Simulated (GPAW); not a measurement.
# ZnSe (Stilleite) (F-43m) in GPAW: a series of runs

One crystal, ZnSe (Stilleite), is run at these levels: OLYP, vdW-DF2, RPBE+D3(BJ), PBE; tasks: equation of state, band structure.

Program: GPAW 26.7.0. These are calculated values, not measurements. Logs are shortened: lines on timing, memory, paths and dates and some standing lists are left out, and cuts for length are marked. The log counts tension as positive stress, the text compression.

**What was measured.**

“Alloy Disordering Effects on the Thermal Conductivity and Energy Gap Temperature Dependence of Cd1−xZnxSe Ternary Crystals Grown by the Bridgman Method”, 2023, pmc:10253836 reports, for a bulk crystal of ZnSe at 300 K: band gap 2.695 ± 0.003 eV (an exciton energy, a little under the gap).

The runs below are set against these values where they give the same quantity.

**1. The structure**

It takes space group F-43m (No. 216, cubic). The conventional cell has a = 5.668 Å, b = 5.668 Å, c = 5.668 Å, α = 90.00°, β = 90.00°, γ = 90.00°. Around Se (site symmetry -43m) lie 4 Zn at 2.45 Å. Zn (site symmetry -43m) has 4 Se at 2.45 Å as nearest neighbours.

**2. Equation of state, OLYP**

File run.py:

```python
from ase.eos import EquationOfState
from ase.io import Trajectory, read
from ase.units import GPa
from gpaw import GPAW, PW, setup_paths

setup_paths.insert(0, '.')

atoms = read('ZnSe.cif')

traj = Trajectory('eos.traj', 'w')
volumes, energies = [], []
for x in [0.94, 0.96, 0.98, 1.0, 1.02, 1.04, 1.06]:
    a = atoms.copy()
    a.set_cell(atoms.cell * x**(1 / 3), scale_atoms=True)
    calc = GPAW(mode=PW(600),
                xc='GGA_X_OPTX+GGA_C_LYP',
                kpts={'size': (7, 7, 7), 'gamma': True},
                occupations={'name': 'fermi-dirac', 'width': 0.05},
                nbands=18,
                convergence={'density': 1e-05, 'energy': 1e-05},
                eigensolver='davidson',
                maxiter=150,
                txt=f'eos-{x:.2f}.txt')
    a.calc = calc
    energies.append(a.get_potential_energy(force_consistent=True))
    volumes.append(a.get_volume())
    p = -a.get_stress()[:3].mean() / GPa
    calc.write(f'eos-{x:.2f}.gpw')
    traj.write(a)
    print(f'{x:.2f} {volumes[-1]:10.4f} A^3 {energies[-1]:14.6f} eV {p:9.3f} GPa', flush=True)

v0, e0, B = EquationOfState(volumes, energies, eos='birchmurnaghan').fit()
print(f'V0 = {v0:.4f} A^3, E0 = {e0:.6f} eV, B0 = {B / GPa:.2f} GPa')
```

File ZnSe.cif:

```cif
data_ZnSe
_cell_length_a 4.00759839
_cell_length_b 4.00759839
_cell_length_c 4.00759839
_cell_angle_alpha 60.00000000
_cell_angle_beta 60.00000000
_cell_angle_gamma 60.00000000
_space_group_name_H-M_alt 'P1'
_space_group_name_Hall 'P 1'
_space_group_IT_number 1
loop_
_space_group_symop_operation_xyz
'x,y,z'
loop_
_atom_site_label
_atom_site_type_symbol
_atom_site_symmetry_multiplicity
_atom_site_Wyckoff_symbol
_atom_site_fract_x
_atom_site_fract_y
_atom_site_fract_z
_atom_site_occupancy
Se1 Se 1 a 0.7500000000 0.7500000000 0.7500000000 1
Zn1 Zn 1 a 0.0000000000 0.0000000000 0.0000000000 1
```

Potentials or basis: PAW data sets generated in the run's folder for this functional, pw.

Started as:

```bash
> gpaw-setup -f GGA_X_OPTX+GGA_C_LYP Se Zn
> OMP_NUM_THREADS=1 python run.py
```

The log of the run:

```text
__  _  _
 | _ |_)|_||  |
 |__||  | ||/\| - 26.7.0

Input parameters:
  mode=PW(ecut=600.0),
  convergence={'density': 1e-05, 'energy': 1e-05},
  eigensolver=Davidson(niter=2),
  kpts=MonkhorstPack(size=(7, 7, 7), gamma=True),
  maxiter=150,
  nbands=18,
  occupations=Occupations(name='fermi-dirac', width=0.05),
  xc=XC(name='GGA_X_OPTX+GGA_C_LYP')

Diagonalizing LCAO Hamiltonian
Converting LCAO to pw mode

                        Se

       Zn

Atoms  # Å, Bohr magnetons
|   | symbol |        x |        y |        z |    initial magnetic moments |
|---|--------|----------|----------|----------|-----------------------------|
| 0 |     Se | 5.888682 | 3.399832 | 2.404044 | ( 0.0000,  0.0000,  0.0000) |
| 1 |     Zn | 0.000000 | 0.000000 | 0.000000 | ( 0.0000,  0.0000,  0.0000) |

Unit cell  # Å
| periodic |        x |        y |        z |  lengths |    angles |
|----------|----------|----------|----------|----------|-----------|
|      yes | 3.925788 | 0.000000 | 0.000000 | 3.925788 | 60.000000 |
|      yes | 1.962894 | 3.399832 | 0.000000 | 3.925788 | 60.000000 |
|      yes | 1.962894 | 1.133277 | 3.205392 | 3.925788 | 60.000000 |

Number of symmetries: 24
Symmetry operations  # r_c * U_cc + t_c -> r_c
|    | kind |            matrix            |
|----|------|------------------------------|
|  0 |  E   |  1, 0, 0,  0, 1, 0,  0, 0, 1 |
|  1 |  σ   |  1, 0, 0,  0, 0, 1,  0, 1, 0 |
|  2 |  σ   |  1, 0,-1,  0, 1,-1,  0, 0,-1 |
|  3 |  C3  |  1, 0,-1,  0, 0,-1,  0, 1,-1 |
|  4 |  C3  |  1,-1, 0,  0,-1, 1,  0,-1, 0 |
|  5 |  σ   |  1,-1, 0,  0,-1, 0,  0,-1, 1 |
|  6 |  σ   |  0, 1, 0,  1, 0, 0,  0, 0, 1 |
|  7 |  C3  |  0, 1, 0,  0, 0, 1,  1, 0, 0 |
|  8 |  C2  |  0, 1,-1,  1, 0,-1,  0, 0,-1 |
|  9 |  S4  |  0, 1,-1,  0, 0,-1,  1, 0,-1 |
| 10 |  C3  |  0, 0, 1,  1, 0, 0,  0, 1, 0 |
| 11 |  σ   |  0, 0, 1,  0, 1, 0,  1, 0, 0 |
| 12 |  S4  |  0, 0,-1,  1, 0,-1,  0, 1,-1 |
| 13 |  C3  |  0, 0,-1,  0, 1,-1,  1, 0,-1 |
| 14 |  S4  |  0,-1, 1,  1,-1, 0,  0,-1, 0 |
| 15 |  C2  |  0,-1, 1,  0,-1, 0,  1,-1, 0 |
| 16 |  C3  |  0,-1, 0,  1,-1, 0,  0,-1, 1 |
| 17 |  S4  |  0,-1, 0,  0,-1, 1,  1,-1, 0 |
| 18 |  S4  | -1, 1, 0, -1, 0, 1, -1, 0, 0 |
| 19 |  C3  | -1, 1, 0, -1, 0, 0, -1, 0, 1 |
| 20 |  C3  | -1, 0, 1, -1, 1, 0, -1, 0, 0 |
| 21 |  S4  | -1, 0, 1, -1, 0, 0, -1, 1, 0 |
| 22 |  σ   | -1, 0, 0, -1, 1, 0, -1, 0, 1 |
| 23 |  C2  | -1, 0, 0, -1, 0, 1, -1, 1, 0 |

BZ-sampling:
  Number of BZ points: 343
  Number of IBZ points: 20

  Monkhorst-Pack size: [7, 7, 7]
  Monkhorst-Pack shift: [0, 0, 0]

K-points  # in reciprocal-cell coordinates
|     |                                coordinates |     weight |
|-----|--------------------------------------------|------------|
|   0 | (  0.00000000,   0.00000000,   0.00000000) | 0.00291545 |
|   1 | (  0.14285714,   0.14285714,   0.00000000) | 0.01749271 |
|   2 | (  0.14285714,   0.14285714,   0.14285714) | 0.02332362 |
|   3 | (  0.28571429,   0.14285714,   0.14285714) | 0.03498542 |
|   4 | (  0.28571429,   0.28571429,   0.00000000) | 0.01749271 |
|   5 | (  0.28571429,   0.28571429,   0.14285714) | 0.06997085 |
|   6 | (  0.28571429,   0.28571429,   0.28571429) | 0.02332362 |
|   7 | (  0.42857143,  -0.28571429,  -0.28571429) | 0.03498542 |
|   8 | (  0.42857143,   0.28571429,  -0.42857143) | 0.13994169 |
|   9 | (  0.42857143,   0.28571429,  -0.28571429) | 0.06997085 |
| ... |                                            |            |
|  19 | (  0.42857143,   0.42857143,   0.42857143) | 0.02332362 |

Plane wave coefficients: 1442
Cutoff: 600.0 eV

Spin-components: 1 (collinear spins)
Bands:           18
Projectors:      11
Spin-degeneracy: 2
Datatype:        complex128

Parallelization:
  kpt:    1
  domain: 1
  band:   1

Density:
  Valence electrons: 18.0
  Components: 1
  Grid points: [24 24 24]
  Charge: 0.0  # |e|

Potential:
  Grid points: [24 24 24]

species:
  Se:
    name:    Selenium
    Z:       34.0
    valence: 6
    core:    28
    charge:  0.0  # [|e|]
    compensation charges:
      type: gauss
      rc: 0.27  # [Å]
      lmax: 2
    cutoffs:
      filter: 1.77  # [Å]
      core: 2.61  # [Å]
    projectors
    | kind |    occ | energy [eV] | rcut [Å] |
    |------|--------|-------------|----------|
    |   4s |  2.000 |     -17.137 |    0.847 |
    |   4p |  4.000 |      -6.378 |    1.005 |
    |    s |        |      10.074 |    0.847 |
    |    p |        |      20.833 |    1.005 |
    |    d |        |       0.000 |    0.847 |

    Using partial waves for Se as LCAO basis

  Zn:
    name:    Zinc
    Z:       30.0
    valence: 12
    core:    18
    charge:  0.0  # [|e|]
    compensation charges:
      type: gauss
      rc: 0.37  # [Å]
      lmax: 2
    cutoffs:
      filter: 2.14  # [Å]
      core: 2.28  # [Å]
    projectors
    | kind |    occ | energy [eV] | rcut [Å] |
    |------|--------|-------------|----------|
    |   4s |  2.000 |      -5.638 |    1.286 |
    |   4p |  0.000 |      -1.044 |    1.270 |
    |   3d | 10.000 |     -10.222 |    1.180 |
    |    s |        |      21.574 |    1.286 |
    |    p |        |      26.167 |    1.270 |
    |    d |        |      16.989 |    1.180 |

    Using partial waves for Zn as LCAO basis

Reference energy: -115013.716976  # eV

eigensolver:
  Davidson
  Converge bands: occupied
  niter=2

density mixing:
  MSR1-Mixer
  Pratt-step length: 0.05
  Maximum mixing coefficient: 0.75
  Old densities: 10
  SVD Regularization: 0.005
  Good broyden scale: 1.0
  Trust region scale: 1.0
  Backstep threshold: 4.0
  History deletion threshold: 6.0
  Fourier metric: weight=20.0, sigma=0.015

occupation numbers:
  Fermi-Dirac:
    width: 0.0500  # eV

poisson solver:
  ecut: 4800.0  # eV

xc functional:
  name: GGA_X_OPTX+GGA_C_LYP with 2 nearest neighbor stencil

convergence criteria:
- Maximum integral of absolute [dens]ity change: 1e-05 electrons / valence electron
- Maximum [total energy] change in last 3 cyles: 1e-05 eV / valence electron
- Maximum integral of absolute [eigenst]ate change: 4e-08 eV^2 / valence electron
maximum number of iterations: 150

SCF iterations
|iter     | |      energy | eigst |  dens |
|---------|-|-------------|-------|-------|
|iter:   1| |   -4.847276 | +0.26 |       |
|iter:   2| |   -4.878234 | -0.65 | -1.22 |
|iter:   3| |   -4.739496 | -1.36 | -1.26 |
|iter:   4| |   -4.746285 | -2.02 | -1.79 |
|iter:   5| |   -4.749106 | -3.02 | -2.20 |
|iter:   6| |   -4.749368 | -3.72 | -2.82 |
|iter:   7| |   -4.749443 | -4.51 | -3.49 |
|iter:   8| |   -4.749473c| -5.06 | -3.75 |
|iter:   9| |   -4.749475c| -6.03 | -4.31 |
|iter:  10| |   -4.749475c| -6.73 | -4.77 |
|iter:  11| |   -4.749475c| -7.89c| -5.09c|

Converged in 11 steps
Energy contributions relative to reference atoms: (reference = -115013.716976)

Energy contributions:
  Kinetic:          15.374222
  Coulomb:         -12.216013
  Zero:             -0.053194
  External:          0.000000
  Xc:               -7.854490
  Entropy:          -0.000000
  Spinorbit:         0.000000
  ----------------------------
  Free energy:      -4.749475
  Extrapolated:     -4.749475

dipole moment: (-9.484707, -5.475998, -3.872116)  # |e|*Ang

Fermi level: 5.690
Eigenvalues  # (at kpt = [0.000, 0.000, 0.000])
| band index |      eig [eV] | occ [0-2] |
|------------|---------------|-----------|
|          0 |        -8.815 |     2.000 |
|          1 |        -2.199 |     2.000 |
|          2 |        -2.199 |     2.000 |
|          3 |        -2.199 |     2.000 |
|          4 |        -1.813 |     2.000 |
|          5 |        -1.813 |     2.000 |
[... 10 lines left out ...]
|         16 |        18.450 |     0.000 |
|         17 |        18.450 |     0.000 |

Gap: 2.023 eV
Transition (v -> c):
  (s=0, k=0, n=8, [0.00, 0.00, 0.00]) -> (s=0, k=0, n=9, [0.00, 0.00, 0.00])
No difference between direct/indirect transitions

Stress tensor  # eV/Ang^3
|         x |         y |         z |
|-----------|-----------|-----------|
| -0.059555 |  0.000000 |  0.000000 |
|  0.000000 | -0.059555 |  0.000000 |
|  0.000000 |  0.000000 | -0.059555 |

# Writing to eos-0.94.gpw (mode='')
```

Wall time 86 s (1 thread of Arm Neoverse V1, shared host); peak memory 0.24 GiB.

Results:

- Equilibrium volume: 24.73 Å³/atom (rough: see the caveat)
- Bulk modulus: 48 GPa (rough)

Energy against volume, from the lowest point:
| volume (Å³/atom) | energy (meV/atom) |
| --- | --- |
| 21.391 | 85.09 |
| 21.846 | 60.47 |
| 22.301 | 40.59 |
| 22.757 | 25.01 |
| 23.212 | 13.29 |
| 23.667 | 5.06 |
| 24.122 | 0.00 |

Caveat: the minimum lies near or beyond the end of the volumes run.

**3. Equation of state, vdW-DF2**

File run.py:

```python
import spglib
from ase import Atoms
from ase.eos import EquationOfState
from ase.io import Trajectory, read
from ase.units import GPa
from gpaw import GPAW, PW

atoms = read('ZnSe.cif')
cell, positions, numbers = spglib.find_primitive(
    (atoms.cell[:], atoms.get_scaled_positions(), atoms.numbers), symprec=1e-4)
atoms = Atoms(numbers, cell=cell, scaled_positions=positions, pbc=True)

traj = Trajectory('eos.traj', 'w')
volumes, energies = [], []
for x in [0.94, 0.96, 0.98, 1.0, 1.02, 1.04, 1.06]:
    a = atoms.copy()
    a.set_cell(atoms.cell * x**(1 / 3), scale_atoms=True)
    calc = GPAW(mode=PW(600),
                xc={'name': 'vdW-DF2', 'backend': 'libvdwxc'},
                kpts={'size': (7, 7, 7), 'gamma': True},
                occupations={'name': 'fermi-dirac', 'width': 0.05},
                nbands=18,
                convergence={'density': 1e-05, 'energy': 1e-05},
                maxiter=150,
                txt=f'eos-{x:.2f}.txt')
    a.calc = calc
    energies.append(a.get_potential_energy(force_consistent=True))
    volumes.append(a.get_volume())
    calc.write(f'eos-{x:.2f}.gpw')
    traj.write(a)
    print(f'{x:.2f} {volumes[-1]:10.4f} A^3 {energies[-1]:14.6f} eV', flush=True)

v0, e0, B = EquationOfState(volumes, energies, eos='birchmurnaghan').fit()
print(f'V0 = {v0:.4f} A^3, E0 = {e0:.6f} eV, B0 = {B / GPa:.2f} GPa')
```

File ZnSe.cif:

```cif
data_ZnSe
_cell_length_a 5.66760000
_cell_length_b 5.66760000
_cell_length_c 5.66760000
_cell_angle_alpha 90.00000000
_cell_angle_beta 90.00000000
_cell_angle_gamma 90.00000000
_space_group_name_H-M_alt 'F-43m'
_space_group_name_Hall 'F -4 2 3'
_space_group_IT_number 216
loop_
_space_group_symop_operation_xyz
'x,y,z'
'y,-x,-z'
'-x,-y,z'
'-y,x,-z'
'x,-y,-z'
'y,x,z'
'-x,y,-z'
'-y,-x,z'
'z,x,y'
'-z,y,-x'
'z,-x,-y'
'-z,-y,x'
'-z,x,-y'
'z,y,x'
'-z,-x,y'
'z,-y,-x'
'y,z,x'
'-x,-z,y'
'-y,z,-x'
'x,-z,-y'
'-y,-z,x'
'x,z,y'
'y,-z,-x'
'-x,z,-y'
'x,y+1/2,z+1/2'
'y,-x+1/2,-z+1/2'
'-x,-y+1/2,z+1/2'
'-y,x+1/2,-z+1/2'
'x,-y+1/2,-z+1/2'
'y,x+1/2,z+1/2'
'-x,y+1/2,-z+1/2'
'-y,-x+1/2,z+1/2'
'z,x+1/2,y+1/2'
'-z,y+1/2,-x+1/2'
'z,-x+1/2,-y+1/2'
'-z,-y+1/2,x+1/2'
'-z,x+1/2,-y+1/2'
'z,y+1/2,x+1/2'
'-z,-x+1/2,y+1/2'
'z,-y+1/2,-x+1/2'
'y,z+1/2,x+1/2'
'-x,-z+1/2,y+1/2'
'-y,z+1/2,-x+1/2'
'x,-z+1/2,-y+1/2'
'-y,-z+1/2,x+1/2'
'x,z+1/2,y+1/2'
'y,-z+1/2,-x+1/2'
'-x,z+1/2,-y+1/2'
'x+1/2,y,z+1/2'
'y+1/2,-x,-z+1/2'
'-x+1/2,-y,z+1/2'
'-y+1/2,x,-z+1/2'
'x+1/2,-y,-z+1/2'
'y+1/2,x,z+1/2'
'-x+1/2,y,-z+1/2'
'-y+1/2,-x,z+1/2'
'z+1/2,x,y+1/2'
'-z+1/2,y,-x+1/2'
'z+1/2,-x,-y+1/2'
'-z+1/2,-y,x+1/2'
'-z+1/2,x,-y+1/2'
'z+1/2,y,x+1/2'
'-z+1/2,-x,y+1/2'
'z+1/2,-y,-x+1/2'
'y+1/2,z,x+1/2'
'-x+1/2,-z,y+1/2'
'-y+1/2,z,-x+1/2'
'x+1/2,-z,-y+1/2'
'-y+1/2,-z,x+1/2'
'x+1/2,z,y+1/2'
'y+1/2,-z,-x+1/2'
'-x+1/2,z,-y+1/2'
'x+1/2,y+1/2,z'
'y+1/2,-x+1/2,-z'
'-x+1/2,-y+1/2,z'
'-y+1/2,x+1/2,-z'
'x+1/2,-y+1/2,-z'
'y+1/2,x+1/2,z'
'-x+1/2,y+1/2,-z'
'-y+1/2,-x+1/2,z'
'z+1/2,x+1/2,y'
'-z+1/2,y+1/2,-x'
'z+1/2,-x+1/2,-y'
'-z+1/2,-y+1/2,x'
'-z+1/2,x+1/2,-y'
'z+1/2,y+1/2,x'
'-z+1/2,-x+1/2,y'
'z+1/2,-y+1/2,-x'
'y+1/2,z+1/2,x'
'-x+1/2,-z+1/2,y'
'-y+1/2,z+1/2,-x'
'x+1/2,-z+1/2,-y'
'-y+1/2,-z+1/2,x'
'x+1/2,z+1/2,y'
'y+1/2,-z+1/2,-x'
'-x+1/2,z+1/2,-y'
loop_
_atom_site_label
_atom_site_type_symbol
_atom_site_symmetry_multiplicity
_atom_site_Wyckoff_symbol
_atom_site_fract_x
_atom_site_fract_y
_atom_site_fract_z
_atom_site_occupancy
Se1 Se 4 c 0.2500000000 0.2500000000 0.2500000000 1
Zn1 Zn 4 a 0.0000000000 0.0000000000 0.0000000000 1
```

Potentials or basis: GPAW PAW data sets (gpaw-data 1.2.1), pw.

Started as:

```bash
> OMP_NUM_THREADS=1 python run.py
```

Run time: 95 s. Hardware: 1 thread of Arm Neoverse V1, shared host; peak memory 0.29 GiB.

The run converged. Its results:

- Equilibrium volume: 25.89 Å³/atom (rough: see the caveat)
- Bulk modulus: 41 GPa (rough)

Energy against volume, from the lowest point:
| volume (Å³/atom) | energy (meV/atom) |
| --- | --- |
| 21.391 | 132.50 |
| 21.846 | 98.36 |
| 22.301 | 69.73 |
| 22.757 | 46.07 |
| 23.212 | 26.90 |
| 23.667 | 11.71 |
| 24.122 | 0.00 |

Caveat: the minimum lies near or beyond the end of the volumes run; the PAW data sets were made with another functional, which shifts forces and pressure a little.

[end of part 1 of 3]
